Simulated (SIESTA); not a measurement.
AlAs:

```
As Al
1.0
     0.00000    2.83040    2.83040
     2.83040    0.00000    2.83040
     2.83040    2.83040    0.00000
As Al
1 1
Direct
  0.75000 0.75000 0.75000
  0.00000 0.00000 0.00000
```

Base run:

| Quantity | Value |
| --- | --- |
| Program | SIESTA 5.4.2 |
| Functional | PBEsol |
| Potentials or basis | PseudoDojo 0.4 standard (PBEsol files) |
| Basis | DZP (energy shift 0.003 Ry; two zetas on semicore shells) |
| Grid cutoff | 500 Ry |
| Energy shift | 0.003 Ry |
| k mesh | 8 × 8 × 8 |
| Occupations | fermi-dirac, width 0.05 eV |
| Spin | no spin polarisation |

Its results: band gap on the k mesh 1.45 eV, indirect (least direct gap 2.22 eV); pressure 1.4 GPa.

Problem. The run is repeated on the same cell with these changes: functional from PBEsol to AM05. What comes out?

Solution. Band gap on the k mesh 1.53 eV, indirect (least direct gap 2.26 eV); pressure 1.4 GPa.

Caveats: the basis of atomic orbitals isn't converged, which shifts pressures, moduli and gaps; the potentials were made for another functional, which shifts forces and pressure (some runs).

Wall times with 2 atoms in the input: AM05 band structure, 31 s; PBEsol band structure, 31 s. They ran on one thread of Intel Xeon 6975P-C (Granite Rapids). The times give a sense of scale, and aren't a controlled comparison. The hosts were shared, so the times are rough.
